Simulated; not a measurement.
**TaNi3: relaxation and properties**

The task here is to estimate one member of a computed series from the others.

Program: an electronic-structure code. Level of theory: DFT PBEsol, scalar-relativistic, plane waves, PAW. These are calculated values, not measurements.

## The structure to begin with

The structure is tetragonal, space group I4/mmm (No. 139). Conventional cell: a = 3.627 Å, b = 3.627 Å, c = 7.455 Å, α = 90.00°, β = 90.00°, γ = 90.00°. Ta (site symmetry 4/mmm) has 12 Ni at 2.56 to 2.60 Å in its first shell of neighbours. Ni (site symmetry -4m2) has 8 Ni at 2.56 to 2.60 Å and 4 Ta at 2.60 Å in its first shell of neighbours. Around Ni (site symmetry 4/mmm) lie 4 Ta at 2.56 Å and 8 Ni at 2.60 Å.

Coordinates:

```cif
data_structure
_symmetry_space_group_name_H-M 'I4/mmm'
_symmetry_Int_Tables_number 139
_cell_length_a 3.6270
_cell_length_b 3.6270
_cell_length_c 7.4550
_cell_angle_alpha 90.000
_cell_angle_beta 90.000
_cell_angle_gamma 90.000
_cell_volume 98.07
loop_
_atom_site_label
_atom_site_type_symbol
_atom_site_symmetry_multiplicity
_atom_site_Wyckoff_symbol
_atom_site_fract_x
_atom_site_fract_y
_atom_site_fract_z
_atom_site_occupancy
Ta1 Ta 2 a 0.00000 0.00000 0.00000 1
Ni1 Ni 4 d 0.00000 0.50000 0.25000 1
Ni2 Ni 2 b 0.50000 0.50000 0.00000 1
```

Source of the structure: the Crystallography Open Database.

The first run:

(A quick probe on a coarse mesh, which set the mesh and smearing, is not shown.)

File input.yaml:

```yaml
crystal:
  lattice:
    - [-1.8135, 1.8135, 3.7275]
    - [1.8135, -1.8135, 3.7275]
    - [1.8135, 1.8135, -3.7275]
  atoms:
    - { symbol: Ta, position: [0.0, 0.0, 0.0] }
    - { symbol: Ni, position: [0.75, 0.25, 0.5] }
    - { symbol: Ni, position: [0.25, 0.75, 0.5] }
    - { symbol: Ni, position: [0.5, 0.5, 0.0] }
basis:
  ecutwfc: 420
kpoints:
  mp_grid: { grid: [16, 16, 16] }
hamiltonian:
  xc: pbesol
scf:
  occupations: { method: gaussian, width: 0.1 }
output:
  forces: true
  stress: true
  eigenvalues: true
relax:
  adjacent_minimum: "off"
  f_tol: 0.005
  max_steps: 80
  cell: { stress_tol: 0.05 }
```

The run is started by

```console
$ dft run input.yaml --threads 1 --pin off --max-ram 2560MiB --backend cpu --events-out ev --progress --plain --runs-dir out
```

Steps of the session up to this table: The relaxation; Static run: bands, density of states and charges; The cell scaled to 0.97 of its volume; The cell scaled to 1.03 of its volume; The cell scaled to 0.94 of its volume; Volume × 1.06.

One table of the session follows, with a row left open; its other results are not shown here.

It belongs to the step «Energy against volume». 

```
volume (Å³/atom)  energy above the lowest point (meV/atom)  pressure (GPa)
          11.187                                      36.8           17.51
          11.544                                       8.7            8.04
          11.901                                       0.0            0.01
          12.259                                         ?               ?
          12.616                                      29.5          -12.54
```

**Question.** Estimate the row for volume (Å³/atom) = 12.259.

Worked estimate for «energy above the lowest point (meV/atom)». A straight line through the neighbours (11.901, 0.0) and (12.616, 29.5) gives 0.0 + (29.5 − 0.0) × (12.259 − 11.901) / (12.616 − 11.901) = 14.8; a parabola fitted to 3 rows on both sides gives 6.9.

The run gave: energy above the lowest point (meV/atom): 7.8; pressure (GPa): -6.79. In «energy above the lowest point (meV/atom)» the line misses by +7.0 and the parabola by -0.9.

Caveats from the session: The start is a reported cell, which holds thermal expansion that this zero-temperature run lacks. The projections leave out shells that the potentials don't hold, such as empty d states. Warnings in the runs' records: seeded moment not kept.

Wall-clock times with 4 atoms in the input, where recorded: PBEsol single point (2 runs), 31 s to 3.1 min each; PBEsol fixed-volume relaxation (4 runs), 87 s to 2.6 min each; PBEsol cell relaxation, 3.5 min. They ran on one thread of Arm Neoverse V1. The times give a sense of scale, and aren't a controlled comparison. The hosts were shared, and the program was a development build.
